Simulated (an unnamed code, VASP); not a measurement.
## ZnCdTe2 in VASP and in the unnamed code

```
Zn Cd Te
1.0
     2.26663    1.30864    7.39990
    -2.26663    1.30864    7.39990
     0.00000   -2.61728    7.39990
Zn Cd Te
1 1 2
Direct
  0.50021 0.50021 0.50021
  0.99939 0.99939 0.99939
  0.87033 0.87033 0.87033
  0.38007 0.38007 0.38007
```

The cell comes from a database or a generator and needn't be the stable form of this composition.

Alike in both runs: task single point; functional PBEsol; k mesh 6 × 6 × 6; occupations gaussian, width 0.1 eV; no spin polarisation.

|  | VASP | unnamed code |
| --- | --- | --- |
| version | VASP 6.6.1 | unnamed code |
| potentials or method | VASP PAW PBE potentials, release 64 (Zn, Cd, Te) | scalar-relativistic, plane waves, PAW |
| plane-wave cutoff (eV) | 520 | 420 |
| valence electrons in the cell | 36 | 64 |

|  | VASP | unnamed code | unnamed code less VASP |
| --- | --- | --- | --- |
| gap on the k mesh at the Fermi level (eV) | 0.55 | 0.55 | +0.001 |
| least direct gap on the mesh (eV) | 0.55 | 0.55 | +0.001 |
| pressure (GPa) | -2.2 | -2.4 | -0.13 |
| largest component of the traceless stress (GPa) | 0.07 | 0.07 | -0.002 |
| rms of the force components (eV/Å) | 0.018 | 0.019 | +0.0006 |

Atom by atom the forces differ by 0.003 eV/Å (rms over components). The functional is the same, so the differences come from potentials, cutoffs and numerics. The two sets of potentials don't hold the same shells in valence.

Caveats: the PAW data sets were made with another functional, which shifts forces and pressure a little (VASP); spin-orbit coupling is left out, which moves the levels of the heavy elements.

How long it took:

- unnamed code: 17 s of wall time on 1 thread of an Arm Neoverse V1, started by `dft run input.yaml --threads 1 --pin off --max-ram 2560MiB --backend cpu --events-out ev --progress --plain --runs-dir out`.

Each run was timed once on a host shared with other jobs, which can slow it. A time includes anything else that the run computed. The unnamed code was a development build.
